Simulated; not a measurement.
**Quadrupolar parameters in Ba2SrTi3O9**

The cell is a computed structure from the Materials Project (it need not be an observed phase).

```
Ba Sr Ti O
1.0
     2.82221   -8.45476    0.00000
     2.82221    8.45476    0.00000
     0.00000    0.00000    4.09804
Ba Sr Ti O
2 1 3 9
Direct
  0.66699 0.33301 0.00502
  0.33301 0.66699 0.00502
  0.00000 0.00000 0.99518
  0.16467 0.83533 0.48626
  0.83533 0.16467 0.48626
  0.50000 0.50000 0.48574
  0.16260 0.83740 0.03552
  0.83740 0.16260 0.03552
  0.50000 0.50000 0.03560
  0.83471 0.67123 0.52704
  0.50000 0.00000 0.52186
  0.16529 0.32877 0.52704
  0.32877 0.16529 0.52704
  0.00000 0.50000 0.52186
  0.67123 0.83471 0.52704
```

Sites (sets of like atoms) are named by element and the number of their first atom in this list.

The numbers come from a DFT calculation (r2SCAN, plane waves and PAW (field gradients read without the response of the frozen cores, which leaves them typically 4 to 6 % off), scalar-relativistic, 500 eV cutoff, Γ-centred 4×4×5 k-points, Fermi–Dirac smearing 0.02 eV).

Conventions: |V_zz| ≥ |V_yy| ≥ |V_xx|, η = (V_xx − V_yy)/V_zz, C_Q = eQV_zz/h. ν_Q = 3|C_Q|/[2I(2I − 1)].

¹³⁵Ba: I = 3/2, Q = 153.0 mb; Sr-87: I = 9/2, Q = 305.0 mb; ⁴⁹Ti: I = 7/2, Q = 247.0 mb; O-17: I = 5/2, Q = -25.58 mb. Q values from Pyykkö, Mol. Phys. 116, 1328 (2018).

```csv
site,atoms (order as listed),first shell,C_Q (MHz),η,ν_Q (MHz)
Ba,"1, 2",12 O at 2.81–2.95 Å,4.28,0.04,2.14
Sr,3,12 O at 2.75–2.93 Å,7.59,0.79,0.316
Ti4,"4, 5",6 O at 1.85–2.25 Å,7.93,0.29,0.566
Ti6,6,6 O at 1.84–2.25 Å,8.84,0.69,0.632
O7,"7, 8","2 Ti at 1.85–2.25 Å, angle 178°; also 1 Sr at 2.75 Å, 3 Ba at 2.83–2.88 Å",-1.27,0.22,0.191
O9,9,"2 Ti at 1.84–2.25 Å, angle 180°; also 2 Ba at 2.83 Å, 2 Sr at 2.83 Å",-1.10,0.44,0.165
O10,"10, 12, 13, 15","2 Ti at 1.98–1.99 Å, angle 170°; also 2 Sr at 2.75–2.93 Å, 2 Ba at 2.82–2.95 Å",-1.77,0.13,0.266
O11,"11, 14","2 Ti at 2.02 Å, angle 172°; also 4 Ba at 2.81–2.91 Å",-2.03,0.32,0.304
```

At O7, O9, O10 and O11 V_zz points along the line of its two bonds (within 3°) in each case. At Ti4 and Ti6 V_zz points along its shortest bond, to O (within 2°) in each case.

At this cell the r2SCAN pressure is -5 GPa, so with r2SCAN the cell would shrink if it were relaxed. The entry's cell may itself be off. The largest force is 0.3 eV/Å, so the atoms aren't at the calculated equilibrium and relaxing them would move these values. Without spin–orbit coupling (the program notes it for Ba and Sr) the gradients can shift by some per cent, and by up to a factor of two, as the program warns.

The run took 73 s of wall time (73 s of CPU time) and 1.3 GiB at its peak, on 1 thread of Intel Xeon Platinum 8375C CPU @ 2.90GHz (Ice Lake) (x86_64; 16 cores open to the job, memory cap 3.0 GiB, no GPU), a shared host with a load of 0.6 a core.
